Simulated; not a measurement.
An input for Ti

System: Ti, a measured crystal structure (space group P6_3/mmc); the cell holds 2 atoms. Source: COD entry 1532765; the sample's temperature and pressure aren't taken into account, and it need not be the stable phase.

Theory: DFT, PBE, PAW, plane waves, scalar-relativistic.

```yaml
crystal:
  lattice:
    - [2.90640163, 0.0, 0.0]
    - [-1.45320082, 2.51701765, 0.0]
    - [0.0, 0.0, 4.6667]
  atoms:
    - { symbol: Ti, position: [0.33333333, 0.66666667, 0.25] }
    - { symbol: Ti, position: [0.66666667, 0.33333333, 0.75] }
hamiltonian:
  xc: pbe
  pseudopotentials: { kind: paw }
basis:
  ecutwfc: 420
kpoints:
  mp_grid: { grid: [12, 12, 7] }
scf:
  occupations: { method: fermi_dirac, width: 0.1 }
  lower_state_search: "off"
  mixing: { algorithm: pulay2 }
output:
  forces: true
  stress: true
```

The run was started with:
```sh
dft run input.yaml --threads 2 --pin off --max-ram 5120MiB --backend cpu --events-out ev --progress --plain --runs-dir out
```

Machine: 2 threads of Arm Neoverse V2, on a shared host.

Does the program run this input?

No, it refuses it: YAML parse error: error: line 19 column 24: unknown variant `pulay2`, expected one of auto, anderson, broyden, msr1 [...]

What has to change?

The fault: unknown mixer pulay2. Name one of the mixers that the message lists, or leave the key out. Without it the same cell converges in 6 iterations, with no gap on the k-mesh.
